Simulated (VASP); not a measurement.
Crystal: ZrO2.

```
Zr O
1.0
     5.26000    0.00000    0.00000
     0.00000    5.06800    0.00000
     0.00000    0.00000    5.07700
Zr O
4 8
Direct
  0.53000 0.73300 0.25000
  0.47000 0.26700 0.75000
  0.03000 0.26700 0.25000
  0.97000 0.73300 0.75000
  0.72900 0.46300 0.50000
  0.27100 0.53700 0.00000
  0.22900 0.53700 0.50000
  0.77100 0.46300 0.00000
  0.86100 0.93200 0.39400
  0.13900 0.06800 0.89400
  0.36100 0.06800 0.39400
  0.63900 0.93200 0.89400
```

Measurements of this composition are mostly on another form, of space group No. 14.

Base run:

| Property | Result |
| --- | --- |
| Program | VASP 6.6.1 |
| Functional | PBEsol |
| Potentials or basis | VASP PAW PBE potentials, release 64 (Zr_sv, O) |
| Cutoff | 520 eV |
| k mesh | 4 × 4 × 4 |
| Occupations | fermi-dirac, width 0.05 eV |
| Spin | no spin polarisation |

Its results: band gap on the k mesh 3.81 eV, indirect (least direct gap 3.94 eV); pressure -0.5 GPa; largest force 0.208 eV/Å.

Task: The run is repeated on the same cell with these changes: functional from PBEsol to PBE. What comes out?

Result: Band gap on the k mesh 3.87 eV, indirect (least direct gap 4.00 eV); pressure 6.5 GPa; largest force 0.233 eV/Å.

PBE binds less tightly than PBEsol, so the same cell stands under more pressure.

Caveats: the PAW data sets were made with another functional, which shifts forces and pressure a little (some runs).

Wall time of the runs with 12 atoms in the input: PBEsol band structure, 16 min; PBE band structure, 18 min. They ran on one MPI rank of Intel Xeon Platinum 8488C (Sapphire Rapids). Launch command: `mpirun -np 1 vasp_std > vasp.out`. This isn't a like-for-like benchmark. The hosts were shared, so the times are rough.
